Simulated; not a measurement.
Structure from Materials Project entry mp-12087 (possibly hypothetical), not relaxed further.

An input for Cu2S: DFT, PBE, all-electron LAPW, scalar-relativistic.

Command: `dft run input.yaml --threads 1 --pin off --max-ram 4096MiB --backend cpu --events-out ev --progress --plain --runs-dir out` The run took 31 s on 1 thread of Arm Neoverse V2, on a shared host.

```yaml
crystal:
  lattice:
    - [0.0, 2.776478, 2.776478]
    - [2.776478, 0.0, 2.776478]
    - [2.776478, 2.776478, 0.0]
  atoms:
    - { symbol: Cu, position: [0.75, 0.75, 0.75] }
    - { symbol: Cu, position: [0.25, 0.25, 0.25] }
    - { symbol: S, position: [0.0, 0.0, 0.0] }
kpoints:
  mp_grid: { grid: [11, 11, 11] }
  band_path:
    path:
      - [0.0, 0.0, 0.0]
      - [0.5, 0.0, 0.5]
      - [0.625, 0.25, 0.625]
      - [0.375, 0.375, 0.75]
      - [0.0, 0.0, 0.0]
      - [0.5, 0.5, 0.5]
      - [0.5, 0.25, 0.75]
      - [0.5, 0.0, 0.5]
    npoints: 14
scf:
  occupations: { method: fermi_dirac, width: 0.05 }
hamiltonian:
  xc: pbe
  pseudopotentials: { kind: all_electron, lapw: { basis_error: 0.001 } }
output:
  forces: true
  stress: true
  eigenvalues: true
  populations: true
  dos: { projected: true, de: 0.2, e_range: [-14, 8] }
```

Set-up and iterations as logged by the program (the results part is left out, to be predicted):

```
Cu: projections on atomic orbitals take those of the free atom 1s2 2s2 2p6 3s2 3p6 3d10 4s1, of charge +0.00 (hamiltonian.pseudopotentials.projection_atoms)
S: projections on atomic orbitals take those of the free atom 1s2 2s2 2p6 3s2 3p4, of charge +0.00 (hamiltonian.pseudopotentials.projection_atoms)
LAPW: plane waves up to 8.316 Å⁻¹, error target 1.0e-3 eV per atom; small_component_spin mean_spin; S in spheres of 1.064 Å, 14 of its electrons in bands, Dirac shells []; Cu in spheres of 1.340 Å, 19 of its electrons in bands, Dirac shells []
Engine: dft
Pseudopotentials: kind: all_electron
Pseudopotential: Cu, LAPW, valence charge 19, Koelling and Harmon's equation, gaussian nucleus
Pseudopotential: S, LAPW, valence charge 14, Koelling and Harmon's equation, gaussian nucleus
Functional definition: PBE
  parameter kappa = 0.804
  parameter beta = 0.06672455060314922
  exchange = pbe_x(kappa = kappa, mu = beta*pi^2/3)
  correlation = pbe_c(beta = beta)
Crystal: 3 atoms, lattice volume = 42.807 Å³
Basis set: ecut = 263.49755894140475 eV, 411 PW (Γ), exchange–correlation at level 2
Bands: 32, of which v1, the nominal top of the filled ones, is band 26 counted from 1 (25 counted from 0)
Symmetry: 48 space group operations
Space group: Fm-3m (ITA 225), of the structure as read, at distance tolerance 3.5e-5 Å
k-points: 56 of 1331
Non-local potential: Cu, projectors of the file, none
Non-local potential: S, projectors of the file, none
Initial density: superposition of atomic densities (chi_scale 0.1, normalization cell, long waves kept (reshape's long-wave potential 0.00 eV rms))
Initial wavefunctions: plane waves of lowest kinetic energy (no species holds an atomic orbital)
Functional: x = pbe(κ = 0.804, μ = 0.2195149727645171), c = pbe(β = 0.06672455060314922)
iter 1 solved again at ethr=2.24e-3 eV; its pass at ethr=1.00e-1 eV (dr2=1.17e0 eV) is discarded
SCF iter   1: F=—  HF=-100932.702882 eV  |F-HF|=—  |Δ(HF+E_count)|=         —  Δρ=4.30e-2  dr2=1.17e0  ethr=2.24e-3  ⟨swp⟩=2.0  Hψ=12556  notcnv=0
SCF iter   2: F=—  HF=-100934.265662 eV  |F-HF|=—  |Δ(HF+E_count)|=    1.56e0  Δρ=2.58e-2  dr2=4.23e-1  ethr=2.24e-3  ⟨swp⟩=3.0  Hψ=5775  notcnv=0  defer=1
SCF iter   3: F=—  HF=-100932.040753 eV  |F-HF|=—  |Δ(HF+E_count)|=    2.22e0  Δρ=8.65e-3  dr2=4.55e-2  ethr=8.14e-4  ⟨swp⟩=3.0  Hψ=5553  notcnv=0
iter 4 solved again at ethr=6.86e-6 eV; its pass at ethr=8.75e-5 eV (dr2=3.57e-3 eV) is discarded
SCF iter   4: F=—  HF=-100931.382425 eV  |F-HF|=—  |Δ(HF+E_count)|=   6.58e-1  Δρ=3.74e-3  dr2=3.57e-3  ethr=6.86e-6  ⟨swp⟩=2.0  Hψ=9748  notcnv=0
SCF iter   5: F=—  HF=-100931.380277 eV  |F-HF|=—  |Δ(HF+E_count)|=         —  Δρ=4.78e-4  dr2=8.19e-5  ethr=6.86e-6  ⟨swp⟩=2.0  Hψ=5050  notcnv=0
the basis was enlarged: its passes take 208.2 KiB over the memory plan, 1 of 1 planned eigensolver slots
SCF iter   6: F=—  HF=-100931.380352 eV  |F-HF|=—  |Δ(HF+E_count)|=   7.46e-5  Δρ=1.12e-4  dr2=4.00e-6  ethr=1.58e-7  ⟨swp⟩=3.0  Hψ=5124  notcnv=0
SCF iter   7: F=—  HF=-100931.380355 eV  |F-HF|=—  |Δ(HF+E_count)|=   2.44e-6  Δρ=1.66e-5  dr2=1.55e-7  ethr=7.69e-9  ⟨swp⟩=3.0  Hψ=5265  notcnv=0
SCF iter   8: F=-100931.380354 eV  HF=-100931.380354 eV  |F-HF|=1.31e-9  |Δ(HF+E_count)|=   4.14e-8  Δρ=1.16e-6  dr2=5.74e-10  ethr=2.99e-10  ⟨swp⟩=3.0  Hψ=5360  notcnv=0
```

Q: What pressure will this run report?

A: 1.37 GPa (positive in compression).

Q: Is there a band gap?

A: None at this level of theory (metallic, semimetallic, or a small gap that the functional closes).
